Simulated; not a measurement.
## Structure search for CrCl3

Theory: DFT PBE, scalar-relativistic, plane waves, PAW. All cells share a 420 eV cutoff and Γ-centred k meshes spaced at most about 0.3 Å⁻¹ (about 0.25 or finer for metals, 2π included). Spin is collinear.

The zero of energy is the elements' standard structures at the same level (Cl₂ as a molecule); no fitted shifts are applied.

These are static total energies at zero pressure. The comparison covers the computed candidates alone. For metals, differences of a few meV/atom aren't resolved. Weakly bound directions are ill-defined at this level, which has no dispersion term (C2/m, R-3, P3_212, I4/mmm), and this can change margins and order among such cells. Kohn–Sham gaps at this level usually fall short of measured ones. In such compounds of Cr a zero gap at this level may well be an artefact, since no Hubbard U is applied. The magnetic state reached may not be the lowest.

Invented guesses and database cells were relaxed alike, and ends that match in structure, energy and magnetic state were merged. ΔE counts from the first row. Coordination counts Cl atoms around Cr (those within 1.25 times the shortest such distance or 1.15 times the sum of covalent radii; a plus sign parts nearer from farther groups; the shortest distance is added where it is long for a bond). The ends were matched against large subsets of the Crystallography Open Database and the Materials Project, so a missing match doesn't prove that a structure is unreported.

| # | reached from | type and space group | atoms | Å³/atom | coordination | ΔE (meV/atom) | gap on mesh (eV) | moments | in databases |
| --- | --- | --- | --- | --- | --- | --- | --- | --- | --- |
| 1 | a Materials Project cell (its symmetry changed) | C2/m (No. 12) | 8 | 26.6 | Cr 6 | 0 | 1.68 | parallel, 2.7 μB | Materials Project, symmetry changed |
| 2 | a Materials Project cell | R-3 (No. 148) | 8 | 26.5 | Cr 6 | 0 | 1.72 | parallel, 2.7 μB | Materials Project |
| 3 | a cell as deposited in COD | P3_212 (No. 153) | 24 | 27.2 | Cr 6 | 0 | 1.72 | parallel, 2.7 μB | COD |
| 4 | TiAl3 (D0_22) type (I4/mmm) | I4/mmm (No. 139) | 4 | 22.1 | Cr 4 | 1193 | 0.00 | parallel, 4.0 μB | no match |
| 5 | A15 type (Pm-3n) | Pm-3n (No. 223) | 8 | 19.7 | Cr 12 from 3.0 Å | 1198 | 0.00 | parallel, 4.0 μB | no match |
| 6 | BiF3 (D0_3) type (Fm-3m) | BiF3 (D0_3), Fm-3m (No. 225) | 4 | 19.2 | Cr 8+6 from 2.9 Å | 1243 | 0.00 | opposed, unequal moments (Cr +3.8, Cl -0.3 μB) | no match |
| 7 | random cell | Pm-3m (No. 221) | 4 | 20.4 | Cr 12 from 3.1 Å | 1400 | 0.00 | opposed, unequal moments (Cr +4.0, Cl -0.4 μB) | no match |

The first two are tied within the noise. The first: Space group C2/m (No. 12), monoclinic, a = 6.062 Å, b = 10.500 Å, c = 6.949 Å, β = 105.9°. Cr has 6 Cl at 2.36 Å; around Cl on a site of symmetry 1 lie 2 Cr at 2.36 Å; Cl on a site of symmetry m has 2 Cr at 2.36 Å. Its energy over the elements is −1.185 eV/atom. It lies below the elements, which doesn't yet make it stable against other compounds or structures. The Crystallography Open Database (COD) lists a cell that the form in P3_212 (No. 153) matches; that form lies 0 meV/atom higher at this level, which the functional's error, temperature, pressure or magnetic order may reverse in nature.

```xyz
8
Lattice="3.0312 -5.2498 0.0000 3.0312 5.2498 0.0000 -1.9019 0.0000 6.6835" Properties=species:S:1:pos:R:3 pbc="T T T"
Cr    2.0803    3.4999    3.3417
Cr    2.0803   -3.4999    3.3417
Cl    0.9889    1.8909    2.0073
Cl    3.1717    1.8909    4.6762
Cl    4.2638    0.0000    2.0065
Cl   -0.1032    0.0000    4.6770
Cl    0.9889   -1.8909    2.0073
Cl    3.1717   -1.8909    4.6762
```

The second: Space group R-3 (No. 148), trigonal, a = 6.062 Å, c = 20.013 Å. Around Cr lie 6 Cl at 2.36 Å; Cl has 2 Cr at 2.36 Å. Counting Cl atoms around Cr, the first and the second both have Cr 6. Cells relaxed within their symmetry can be saddle points.

```
Cr Cl
1.0
     3.03097    1.74993    6.67113
    -3.03097    1.74993    6.67113
     0.00000   -3.49987    6.67113
Cr Cl
2 6
Direct
  0.33334 0.33334 0.33334
  0.66666 0.66666 0.66666
  0.70666 0.06667 0.42678
  0.93333 0.57322 0.29334
  0.06667 0.42678 0.70666
  0.57322 0.29334 0.93333
  0.29334 0.93333 0.57322
  0.42678 0.70666 0.06667
```

Some structure types and database cells were kept out of the candidates from the start, so a known form may be missing.
